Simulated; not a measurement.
# Ionic part of the dielectric constant of AlGaN₂ at 18 GPa, mode by mode

The calculation used DFT PBEsol, scalar-relativistic, plane waves, PAW. Plane waves to 420 eV; Γ-centred k mesh 8×8×6; fixed occupations. No spin polarisation. Phonons by linear response, acoustic sum rule imposed.

It takes space group P-4m2 (No. 115, tetragonal). The conventional cell has a = 3.063 Å, b = 3.063 Å, c = 4.303 Å, α = 90.00°, β = 90.00°, γ = 90.00°. Al (site symmetry -4m2) has 4 N at 1.85 Å as nearest neighbours. Ga (site symmetry -4m2) has 4 N at 1.90 Å as nearest neighbours. Around N (site symmetry 2mm) lie 2 Al at 1.85 Å and 2 Ga at 1.90 Å.

Other phases may be more stable at this pressure. The run warned that the force constants aren't converged on this k mesh, so the frequencies and all that is formed from them are rough.

The primitive cell has V = 40.38 Å³ and ε∞,zz = 4.993. Each polar mode adds Δε = (4.92064×10⁷/V)·S/ν² along z, with S its oscillator strength in e²/amu, ν in cm⁻¹ and V in Å³.

Task: From these modes, find each Δε and ε0,zz.
```json
{"ν (cm⁻¹)": "471.2", "S_zz (e²/amu)": "0.06737"}
{"ν (cm⁻¹)": "682.2", "S_zz (e²/amu)": "1.228"}
```

Result:
```json
{"ν (cm⁻¹)": "471.2", "Δε": "0.37"}
{"ν (cm⁻¹)": "682.2", "Δε": "3.22"}
```

The sum is 3.586, so ε0,zz = 8.58; the run's tensor has 8.58.

Task: Where do the longitudinal modes lie for a wave vector along z?

Result: At 479, 880 cm⁻¹. The Lyddane–Sachs–Teller product Π(ν_LO/ν_TO)² = 1.72 matches ε0/ε∞ = 1.72.

Whether AlGaN2 exists in this form wasn't checked.

Cost: 1 run of about 1.3 core-minutes, on Intel Xeon Platinum 8488C (Sapphire Rapids) (shared hosts).